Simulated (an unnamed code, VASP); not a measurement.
# Ga35PtN36 (Pt_Ga): VASP beside the unnamed code, part 2 of 2

One calculation is typed for both programs; each brings its own data sets. How far apart do they land? Of the first pair: The structure shown is the start of the unnamed-code relaxation below; VASP solves that cell, so the two are compared at the walk's first step.

VASP 6.6.1 and the unnamed code.

So far. Step 3 (VASP: single point, r2SCAN, start cell, pair 1): The run ends at a pressure of 3.56 GPa, with forces up to 3.5 eV/Å.

## (4) Side by side

Known differences besides the potentials themselves: VASP starts from the moments at which the unnamed code ended; VASP keeps PBE cores, the unnamed code makes them for the functional; fixed occupations in the unnamed code, narrow Gaussian smearing in VASP; the data sets hold 653 valence electrons in the unnamed code (on its PAW soft_1 files) and 645 in VASP; the cutoff is 500 eV in the unnamed code and 580 eV in VASP (PREC = Accurate, projectors in real space). Total energies have different zeros and are not compared.

Forces on 8 of the 72 atoms, those with the largest forces and the largest differences (eV/Å; atoms numbered as in POSCAR):

| atom | unnamed code x, y, z | VASP x, y, z |
| --- | --- | --- |
| Ga6 | -0.975, 0.855, 1.238 | -0.978, 0.850, 1.261 |
| Ga20 | 0.584, -0.088, -1.663 | 0.622, -0.052, -1.691 |
| N40 | -0.836, -1.270, -1.922 | -0.798, -1.593, -1.904 |
| N48 | 1.163, 0.134, -1.373 | 1.172, 0.133, -1.405 |
| N52 | 2.849, -1.024, -1.041 | 2.924, -1.105, -1.267 |
| N55 | -0.429, -0.605, 3.979 | -0.592, -0.421, 3.434 |
| N56 | 0.579, 2.815, -0.396 | 0.811, 3.081, -0.277 |
| Pt72 | 0.026, -0.957, -1.070 | -0.134, -1.033, -0.330 |

The forces differ by 79 meV/Å r.m.s., which is 10.6 % of the r.m.s. force of 0.745 eV/Å (both taken over all components). Moments aren't recorded for both runs of this pair, so they may hold unlike magnetic states.

## (5) the unnamed code: relaxation, r2SCAN

This run makes the geometry at which the two programs are then compared.

The structure compared here is the end of the unnamed-code relaxation.

This is the run of step 2 again, met here at its other cell.

## (6) VASP: single point, r2SCAN, relaxed atoms in a fixed cell, pair 2

The same cell, functional and mesh now go to VASP, with its own data sets.

Contents of INCAR:

```
SYSTEM = Ga35PtN36
PREC = Accurate
ENCUT = 580
EDIFF = 1E-06
NELM = 200
ISMEAR = 0
SIGMA = 0.01
LREAL = Auto
ALGO = Normal
METAGGA = R2SCAN
LASPH = .TRUE.
NBANDS = 376
ISPIN = 2
MAGMOM = 0 0 -0 -0 -0 0 0 -0 0 -0 -0 0 -0 0 0 -0 -0 0 -0 -0 0 0 -0 -0 -0 0 0 -0 0 0 -0 0 0 -0 -0 0 -0 -0 0 0.15 -0 -0.01 0 -0 -0 -0 0 0.04 -0 -0 0 0.15 -0.01 -0.01 -0.17 0.15 -0 -0.01 0 0.01 0 -0 -0 0.04 -0 -0 0 0 -0 -0 0 0.34
LMAXMIX = 4
LORBIT = 11
LWAVE = .FALSE.
LCHARG = .FALSE.
ISIF = 2
ISYM = 0
NUPDOWN = 1
GGA_COMPAT = .FALSE.
LMIXTAU = .TRUE.
NCORE = 2
```

Contents of POSCAR:

```
Ga35PtN36
1.0
    9.5498176255      0.0000000000      0.0000000000
   -4.7749088128      8.2703846652      0.0000000000
    0.0000000000      0.0000000000     10.3676632200
Ga N Pt
35 36 1
Direct
    0.2222064591      0.1109694286      0.2489988597
    0.1092718802      0.2209589541      0.4993908508
    0.2222471277      0.1112989399      0.7490865752
    0.1102357898      0.2216719420      0.9992498787
    0.2211579235      0.4439507313      0.2461201049
    0.1100957346      0.5571692416      0.4997515502
    0.2194870907      0.4431784355      0.7515655576
    0.1102723696      0.5563983104      0.9991954514
    0.2222098358      0.7778919876      0.2491107602
    0.1106835547      0.8895655849      0.4990161019
    0.2222380779      0.7778850075      0.7492430436
    0.1108158710      0.8893537388      0.9991623384
    0.5555362852      0.1108621227      0.2493667673
    0.4431552702      0.2197478202      0.4997345460
    0.5559522040      0.1112900507      0.7490962501
    0.4437090992      0.2214301580      0.9990307656
    0.5565456485      0.4434368795      0.2452918216
    0.5569848614      0.4432093605      0.7516948154
    0.4442030779      0.5559610658      0.9978569158
    0.5561832804      0.7789299457      0.2461961130
    0.4431341371      0.8900894987      0.4997438771
    0.5570823681      0.7807598336      0.7516227450
    0.4437337540      0.8898579581      0.9992587827
    0.8890128219      0.1111219287      0.2495300366
    0.7776510309      0.2226606155      0.4986179255
    0.8888509653      0.1114136785      0.7491056704
    0.7775049366      0.2226268921      0.9993312229
    0.8892435768      0.4445799593      0.2493855142
    0.7803884832      0.5571451104      0.4997536754
    0.8888358822      0.4442282920      0.7491097934
    0.7786850217      0.5564249525      0.9991017820
    0.8890974062      0.7778713654      0.2490562422
    0.7792875919      0.8910416574      0.4994342104
    0.8889072506      0.7779423744      0.7491326455
    0.7785073879      0.8899565501      0.9992901667
    0.2217667435      0.1115710059      0.4375254100
    0.1107015984      0.2209959385      0.1868829854
    0.2217487323      0.1113013693      0.9371399600
    0.1109860528      0.2222740480      0.6876632701
    0.2065932047      0.4376233395      0.4324234908
    0.1108266092      0.5563601094      0.1867636658
    0.2204033766      0.4440656209      0.9396022517
    0.1110512430      0.5556483026      0.6878347947
    0.2216089860      0.7786294507      0.4376093334
    0.1111414145      0.8888745132      0.1874961279
    0.2217969666      0.7783576443      0.9372468224
    0.1111388037      0.8890196639      0.6873423376
    0.5553366553      0.1110954966      0.4375195122
    0.4436501152      0.2205628058      0.1865960670
    0.5555378390      0.1115775182      0.9371517133
    0.4445615254      0.2221848247      0.6877812126
    0.5644002405      0.4357417879      0.4317520505
    0.4446929202      0.5553758169      0.1869304220
    0.5561094052      0.4440258467      0.9396625307
    0.4444609504      0.5557978668      0.7042006436
    0.5626378830      0.7935497386      0.4324586062
    0.4437150140      0.8892449701      0.1868464960
    0.5560894604      0.7797802900      0.9396567483
    0.4444513384      0.8890585317      0.6878376500
    0.8884220876      0.1118555734      0.4372754206
    0.7778318809      0.2222398494      0.1876292194
    0.8885054073      0.1116511112      0.9372001366
    0.7778281094      0.2223136847      0.6872257904
    0.8890783668      0.4449667082      0.4375311622
    0.7794502558      0.5563661790      0.1867089589
    0.8885516310      0.4445752724      0.9371778397
    0.7779614136      0.5556312534      0.6877867558
    0.8886347790      0.7784976314      0.4375661848
    0.7790784184      0.8893922619      0.1869150025
    0.8888123120      0.7783412621      0.9371986668
    0.7779459429      0.8892480503      0.6877185967
    0.4460637835      0.5539082047      0.4989832406
```

Contents of KPOINTS:

```
Points of the shifted mesh
1
Reciprocal
 0.2500000000  0.2500000000  0.2500000000 1
```

Potentials, in the order of the species: Ga_d, N and Pt (PBE family, release 64).

Command:

```bash
mpirun -np 8 vasp_std
```

Numbers of over 12 decimals in the logs are rounded to 6 here.

The log of the run:

```text
[banner, memory and clock lines left out]
running    8 mpi-ranks, on    1 nodes
[...]
[... a notice as in an earlier step ...]

 LDA part: xc-table for (None), standard interpolation
 POSCAR, INCAR and KPOINTS ok, starting setup
[...]
entering main loop
       N       E                     dE             d eps       ncg     rms          rms(c)
DAV:   1     0.132060969928E+05    0.13206E+05   -0.24311E+05  1512   0.350E+03
DAV:   2     0.260138370988E+04   -0.10605E+05   -0.10146E+05  1504   0.102E+03
DAV:   3    -0.472171521633E+03   -0.30736E+04   -0.28924E+04  1784   0.355E+02
DAV:   4    -0.941652749520E+03   -0.46948E+03   -0.45501E+03  1616   0.136E+02
[...]
DAV:  20    -0.824341376483E+03    0.76605E-05   -0.16140E-05  1840   0.245E-02    0.121E-02
DAV:  21    -0.824341375134E+03    0.13486E-05   -0.38680E-06  1304   0.166E-02    0.969E-03
DAV:  22    -0.824341375275E+03   -0.14083E-06   -0.49616E-06  1232   0.133E-02
   1 F= -.82434138E+03 E0= -.82434138E+03  d E =-.720422E-30  mag=     1.0000
```

Hardware: 8 MPI ranks of Intel Xeon 6975P-C (Granite Rapids), shared host.

OUTCAR, selected parts (step 6):

```text
  FREE ENERGIE OF THE ION-ELECTRON SYSTEM (eV)
  ---------------------------------------------------
  free  energy   TOTEN  =      -824.3413752748 eV

  energy  without entropy=     -824.3413752748  energy(sigma->0) =     -824.34137527

 magnetization (x)
# of ion       s       p       d       tot
------------------------------------------
    1        0.000   0.000  -0.000   0.000
    2        0.002   0.003   0.006   0.011
    3        0.000  -0.000  -0.000  -0.000
    4       -0.000  -0.000  -0.000  -0.001
    5       -0.003  -0.005   0.000  -0.008
    6       -0.001   0.000   0.008   0.007
    7        0.003   0.006  -0.002   0.007
    8       -0.000  -0.000  -0.000  -0.001
    9        0.000   0.000  -0.000   0.000
   10       -0.000  -0.001  -0.000  -0.001
   11       -0.000  -0.000  -0.000  -0.000
   12        0.000  -0.000  -0.000   0.000
   13       -0.000  -0.001   0.000  -0.001
[...]
--------------------------------------------------
tot          0.030   0.345   0.442   0.817

[... 1 part as in an earlier step ...]
```

The run ends at a pressure of 2.51 GPa, with forces up to 0.022 eV/Å.

## (7) Comparison

What differs besides the data sets and the points named for the pairs above, as far as they apply: the data sets hold 653 valence electrons in the unnamed code (on its PAW soft_1 files) and 645 in VASP; site moments are counted in spheres of each program's own size. Total energies have different zeros and are not compared.

The two programs side by side:

| quantity | unnamed code | VASP | difference |
| --- | --- | --- | --- |
| total moment, fixed by the input (μB) | 1.00 | 1.00 | 0.00 |
| moment on Pt72 (μB) | 0.34 | 0.48 | -0.14 |
| moment on N55 (μB) | -0.17 | -0.16 | -0.01 |
| moment on N56 (μB) | 0.15 | 0.14 | +0.01 |
| moment on N40 (μB) | 0.15 | 0.14 | +0.01 |
| moment on N52 (μB) | 0.15 | 0.14 | +0.01 |

The largest component of a force difference here is 15 meV/Å.

## (8) Outcome

| Property | Result |
| --- | --- |
| r.m.s. force difference (single point, r2SCAN, start cell, pair 1) | 11 % of the r.m.s. force |
| difference in moment on Pt72 (single point, r2SCAN, relaxed atoms in a fixed cell, pair 2) | -0.14 μB |

What this shows: The r.m.s. force difference is 11 % of the r.m.s. force (single point, r2SCAN, start cell, pair 1), beyond the 3 % picked in this series as the mark of a large difference. The data sets hold unlike numbers of valence electrons (653 in the unnamed code and 645 in VASP), so part of the differences may come from the potentials. What causes the difference of the single point, r2SCAN, start cell, pair 1 pair stays open here. Such differences can come from data sets, numerical settings and the points named under the comparisons, not from the functional's error against experiment.

[Lines on the potential files, build, host, timing and source positions are cut from VASP's logs without a mark.]

[Logs are printed without paths, hosts, clocks, repeated set-up lines and the standing remarks that a program may print on its own settings, such as how far it seeks lower states.]

[Hosts, paths, dates, database ids (printed as entryN), source tags and the programs' standing remarks are cut or masked in the printed files.]

[VASP runs that did not converge can be left out without a line of their own.]
